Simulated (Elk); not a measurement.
Write the native input for Elk 11.2.3 (patched build) that does the following.

| Quantity | Value |
| --- | --- |
| Task | band structure |
| Functional | PBEsol |
| Potentials or basis | APW+lo |
| rgkmax | 8 |
| k mesh | 12 × 12 × 12 |
| Occupations | fermi-dirac, width 0.05 eV |
| Spin | no spin polarisation |
| Band path | G-H-N-G-P-H |
| tasks | [0, 21] |
| Muffin-tin radii | W 2.43 bohr |
| gmaxvr | 14 |
| lmaxapw | 9 |
| lmaxo | 8 |
| nrmtscf | 1.5 |
| nempty | 8 |
| epspot | 1e-06 |
| epsengy | 1e-05 |
| maxscl | 120 |
| tforce | yes |

The system is W.

```
CELL_PARAMETERS angstrom
-1.58234 1.58234 1.58234
1.58234 -1.58234 1.58234
1.58234 1.58234 -1.58234
ATOMIC_POSITIONS crystal
W 0.00000 0.00000 0.00000
```

One way to write it, as run:

elk.in

```
tasks
  0
  21

xctype
  22

rgkmax
  8.0

gmaxvr
  14.0

lmaxapw
  9

lmaxo
  8

nrmtscf
  1.5

nempty
  8

epspot
  1e-06

epsengy
  1e-05

maxscl
  120

stype
  3

swidth
  0.001837466

tforce
  .true.

plot1d
  6 80
  0.0 0.0 0.0
  0.5 -0.5 0.5
  0.0 0.0 0.5
  0.0 0.0 0.0
  0.25 0.25 0.25
  0.5 -0.5 0.5

sppath
  './'

avec
  -2.99019868467 2.99019868467 2.99019868467
  2.99019868467 -2.99019868467 2.99019868467
  2.99019868467 2.99019868467 -2.99019868467

atoms
  1
  'W.in'
  1
  0.0000000000 0.0000000000 0.0000000000   0.000 0.000 0.000

ngridk
  12 12 12
```

W.in

```
 'W'                                        : spsymb
 'tungsten'                                 : spname
  -74.0000                                  : spzn
   335119.8193                              : spmass
  0.232495E-06    2.4300    42.8814    700    : rminsp, rmt, rmaxsp, nrmt
  22                                        : nstsp
   1   0   1   2.00000  T                   : nsp, lsp, ksp, occsp, spcore
   2   0   1   2.00000  T
   2   1   1   2.00000  T
   2   1   2   4.00000  T
   3   0   1   2.00000  T
   3   1   1   2.00000  T
   3   1   2   4.00000  T
   3   2   2   4.00000  T
   3   2   3   6.00000  T
   4   0   1   2.00000  T
   4   1   1   2.00000  T
   4   1   2   4.00000  T
   4   2   2   4.00000  T
   4   2   3   6.00000  T
   4   3   3   6.00000  F
   4   3   4   8.00000  F
   5   0   1   2.00000  F
   5   1   1   2.00000  F
   5   1   2   4.00000  F
   5   2   2   3.00000  F
   5   2   3   1.00000  F
   6   0   1   2.00000  F
   1                                        : apword
    0.1500   0  F                           : apwe0, apwdm, apwve
   0                                        : nlx
   8                                        : nlorb
   0   2                                    : lorbl, lorbord
    0.1500   0  F                           : lorbe0, lorbdm, lorbve
    0.1500   1  F
   1   2                                    : lorbl, lorbord
    0.1500   0  F                           : lorbe0, lorbdm, lorbve
    0.1500   1  F
   2   2                                    : lorbl, lorbord
    0.1500   0  F                           : lorbe0, lorbdm, lorbve
    0.1500   1  F
   3   2                                    : lorbl, lorbord
    0.1500   0  F                           : lorbe0, lorbdm, lorbve
    0.1500   1  F
   3   2                                    : lorbl, lorbord
    0.1500   0  F                           : lorbe0, lorbdm, lorbve
   -1.1774   0  T
   0   2                                    : lorbl, lorbord
    0.1500   0  F                           : lorbe0, lorbdm, lorbve
   -2.8962   0  T
   1   2                                    : lorbl, lorbord
    0.1500   0  F                           : lorbe0, lorbdm, lorbve
   -1.4828   0  T
   2   2                                    : lorbl, lorbord
    0.1500   0  F                           : lorbe0, lorbdm, lorbve
   -0.1560   0  T
```

Potentials or basis: APW+lo.

The run is started by

```console
$ OMP_NUM_THREADS=2 elk
```

It gave:

The band gap along the path is none (metal or under the smearing width) and the density of states at the Fermi level is 0.65 states/eV per cell.

Caveat: spin-orbit coupling is left out, which moves the levels of the heavy elements.

Wall time 13 s on 2 threads of Arm Neoverse V2 (shared host), peak memory 0.09 GiB.
